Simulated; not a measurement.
Theory: DFT PBE, scalar-relativistic, plane waves, PAW. All cells share a 420 eV cutoff and Γ-centred k meshes spaced at most about 0.3 Å⁻¹ (about 0.25 or finer for metals, 2π included). No spin polarisation.

Temperature and zero-point effects are left out.

Task: Order these relaxed structures of GeBr₄ by energy, lowest first, with the energy over the lowest of them.
A.

Space group P2_1/c (No. 14). a = 11.223 Å, b = 7.360 Å, c = 11.425 Å, α = 90.00°, β = 102.79°, γ = 90.00°
```tsv
atom	site	symmetry	x	y	z
Ge	4e	1	0.2517	0.0647	0.1522
Br	4e	1	0.4194	0.0616	0.3107
Br	4e	1	0.7012	0.0842	0.0092
Br	4e	1	0.8021	0.6386	0.8996
Br	4e	1	0.0905	0.5804	0.7077
```

B.

Space group P6/mmm (No. 191). a = 6.121 Å, b = 6.121 Å, c = 5.324 Å, α = 90.00°, β = 90.00°, γ = 120.00°
```csv
atom,site,symmetry,x,y,z
Ge,1a,6/mmm,0.0000,0.0000,0.0000
Br,1b,6/mmm,0.0000,0.0000,0.5000
Br,3f,mmm,0.5000,0.0000,0.0000
```

Result: A (0 meV/atom), B (583 meV/atom). Counting Br atoms around Ge (those within 1.25 times the shortest such distance or 1.15 times the sum of covalent radii; a plus sign parts nearer from farther groups): A has Ge 4; B has Ge 2+6. Origin: A, reached from a Materials Project cell; B, invented. The lowest form computed isn't among them: it has space group Pa-3 (No. 205), 47.7 Å³/atom, is reached from a measured cell (COD) and lies under 1 meV/atom below the best shown.

Weakly bound directions are ill-defined at this level, which has no dispersion term (P2_1/c), and this can change margins and order among such cells. Cells relaxed within their symmetry can be saddle points. Some candidate types were left out of the draw beforehand, so a known form may be missing.
